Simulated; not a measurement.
Theory: DFT PBE, scalar-relativistic, plane waves, PAW. Settings: cutoff 420 eV, Γ-centred meshes spaced at most about 0.3 Å⁻¹, and about 0.25 Å⁻¹ or finer for metals (2π included), Gaussian smearing. Spin is collinear.

Temperature and zero-point effects are left out.

Two forms of VF₂ were relaxed alike.

1. (parallel moments up to 2.2 μB)

```yaml
crystal:
  lattice:
    - [0.00000, 4.60073, 4.60073]
    - [4.60073, 0.00000, 4.60073]
    - [4.60073, 4.60073, 0.00000]
  atoms:
    - { symbol: V, position: [0.00000, 0.00000, 0.00000] }
    - { symbol: V, position: [0.25000, 0.25000, 0.25000] }
    - { symbol: F, position: [0.62500, 0.12500, 0.12500] }
    - { symbol: F, position: [0.12500, 0.62500, 0.12500] }
    - { symbol: F, position: [0.12500, 0.12500, 0.62500] }
    - { symbol: F, position: [0.12500, 0.12500, 0.12500] }
```

2. (opposed moments near 2.2 μB on the magnetic atoms; signs in the order of the file + − 0 0 0 0)

```yaml
crystal:
  lattice:
    - [3.40262, -3.40262, 0.00000]
    - [3.40262, 3.40262, 0.00000]
    - [0.00000, 0.00000, 3.29229]
  atoms:
    - { symbol: V, position: [0.50000, 0.50000, 0.50000] }
    - { symbol: V, position: [0.00000, 0.00000, 0.00000] }
    - { symbol: F, position: [0.30732, 0.69268, 0.00000] }
    - { symbol: F, position: [0.80732, 0.80732, 0.50000] }
    - { symbol: F, position: [0.69268, 0.30732, 0.00000] }
    - { symbol: F, position: [0.19268, 0.19268, 0.50000] }
```

Problem. Which form is favoured at zero pressure, and by what margin per atom?

Solution. Cell 2 is lower, by 0.41 eV/atom. Cell 1 has the beta-cristobalite type, space group Fd-3m (No. 227), 32.5 Å³/atom and no gap on its mesh; cell 2 has the rutile type, space group P4_2/mnm (No. 136), 12.7 Å³/atom and a gap of 1.30 eV. Counting F atoms around V (those within 1.25 times the shortest such distance or 1.15 times the sum of covalent radii), cell 1 has V 4 and cell 2 has V 6. Their magnetic states differ too, which can make part of the margin. The denser one is the lower, and pressure would at first widen the difference. In cell 1, around V lie 4 F at 1.99 Å; F is surrounded by 2 V at 1.99 Å. In cell 2, V is surrounded by 6 F at 2.09–2.10 Å; F has 3 V at 2.09–2.10 Å. Origin: cell 1, invented; cell 2, reached from a cell as deposited in COD, among other starts.

Kohn–Sham gaps at this level usually fall short of measured ones. In such compounds of V a zero gap at this level may well be an artefact, since no Hubbard U is applied. The magnetic state reached may not be the lowest. Cells relaxed within their symmetry can be saddle points. Some candidate types were left out of the draw beforehand, so a known form may be missing.
